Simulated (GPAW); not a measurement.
Input of a GPAW 26.7.0 run:

Contents of run.py:

```python
from ase.filters import FrechetCellFilter
from ase.io import read, write
from ase.optimize import BFGS
from gpaw import GPAW, PW

atoms = read('TaSe2.xyz')

calc = GPAW(mode=PW(600),
            xc='MGGA_X_MS2+GGA_C_REGTPSS',
            kpts={'size': (6, 6, 3), 'gamma': True},
            occupations={'name': 'fermi-dirac', 'width': 0.05},
            nbands=25,
            convergence={'density': 1e-06, 'energy': 1e-06, 'eigenstates': 1e-10},
            maxiter=150,
            txt='gpaw.txt')
atoms.calc = calc
opt = BFGS(FrechetCellFilter(atoms), trajectory='relax.traj', logfile='-')
done = opt.run(fmax=0.02, steps=60)
calc.write('gs.gpw')
write('result.traj', atoms)
print('Converged:', done)
print('Cell:', atoms.cell.cellpar().round(4))
print('Volume:', round(atoms.get_volume(), 4))
print(atoms.get_scaled_positions().round(5))
```

The input TaSe2.xyz:

```xyz
3
Lattice="3.5098476785 0.0000000000 0.0000000000 -1.7549238393 3.0396172530 0.0000000000 0.0000000000 0.0000000000 6.5995988500" Properties=species:S:1:pos:R:3 pbc="T T T"
Ta     0.0000000000      0.0000000000      0.0000000000
Se    -0.0000000002      2.0264115021      1.6275090555
Se     1.7549238394      1.0132057509      4.9720897945
```

Potentials or basis: GPAW PAW data sets (gpaw-data 1.2.1), pw.

The run is started by

```sh
$ OMP_NUM_THREADS=1 python run.py
```

Question: What does it give for the band gap on the k mesh?

Answer: None (metal or under the smearing width).

Question: Predict the relaxed volume.

Answer: 22.41 Å³/atom.

Question: Predict the relaxed cell.

Answer: a = 3.462 Å, b = 3.462 Å, c = 6.477 Å, α = 90.00°, β = 90.00°, γ = 120.00°.

Forces on the atoms (eV/Å):
```
Ta   0.000  0.000  0.000
Se   0.000  0.000 -0.014
Se   0.000  0.000  0.014
```

Caveat: the real-space grid changes only in steps as the cell moves; the PAW data sets were made with another functional, which shifts forces and pressure a little. The run has no spin-orbit coupling, so splittings on Ta are missing.

The MS2 cell relaxation behind this (3 atoms in its input) took 10 min of wall time on one thread of AMD EPYC 7B13 (Zen 3). The host was shared, so the time is rough.
